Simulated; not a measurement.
Crystal: LuSi2Rh2.

```
Lu Rh Si
1.0
    -2.00250    2.00250    4.91500
     2.00250   -2.00250    4.91500
     2.00250    2.00250   -4.91500
Lu Rh Si
1 2 2
Cartesian
  0.0000 0.0000 0.0000
  2.0025 0.0000 2.4575
  0.0000 2.0025 2.4575
  0.0000 0.0000 6.2715
  0.0000 0.0000 3.5585
```

- Program: an electronic-structure code
- Task: relaxation of cell and atoms
- Functional: revPBE
- Dispersion: D3(BJ)
- Potentials or basis: built-in PAW
- Cutoff: 420 eV (not typed: the program's choice for these potentials)
- k mesh: 9 × 9 × 9
- Occupations: fermi-dirac, width 0.05 eV
- Spin: no spin polarisation

At the start: volume 15.77 Å³/atom.

Q: Where does the relaxation end?

A: It ends after 6 steps and the volume is 15.37 Å³/atom (-2.5 %); space group I4/mmm (No. 139, to 0.05 Å).

Step by step:
```tsv
step	energy change (eV)	largest force (eV/Å)	volume (Å³)
1	0.0000	3.5447	78.84
2	-0.6801	0.1160	74.57
3	-0.7001	0.1321	78.56
4	-0.7249	0.0200	76.97
5	-0.7251	0.0093	76.86
6	-0.7241	0.0089	76.86
```

Final structure:
```yaml
crystal:
  lattice:
    - [-1.98369, 1.98369, 4.88319]
    - [1.98369, -1.98369, 4.88319]
    - [1.98369, 1.98369, -4.88319]
  atoms:
    - { symbol: Lu, position: [0.00000, 0.00000, 0.00000] }
    - { symbol: Rh, position: [0.25000, 0.75000, 0.50000] }
    - { symbol: Rh, position: [0.75000, 0.25000, 0.50000] }
    - { symbol: Si, position: [0.61882, 0.61882, 0.00000] }
    - { symbol: Si, position: [0.38118, 0.38118, 0.00000] }
```

Caveat: the plane-wave basis is chosen anew once the cell has moved, so the energies of steps on either side of that aren't comparable; pairwise dispersion overbinds metals, which lowers pressure and volume; the PAW data sets come from PBE, with cores solved anew for the run's functional, which leaves a small shift of forces and pressure.

Cost: the revPBE+D3(BJ) cell relaxation behind this (5 atoms in its input) took 31 s (wall time) on 2 threads of AMD EPYC 9R14 (Zen 4), with a peak memory of 0.67 GiB. Launch command: `dft run input.yaml --threads 2 --pin off --max-ram 5632MiB --backend cpu --events-out ev --progress --plain --runs-dir out`. The host was shared, and the program was a development build.
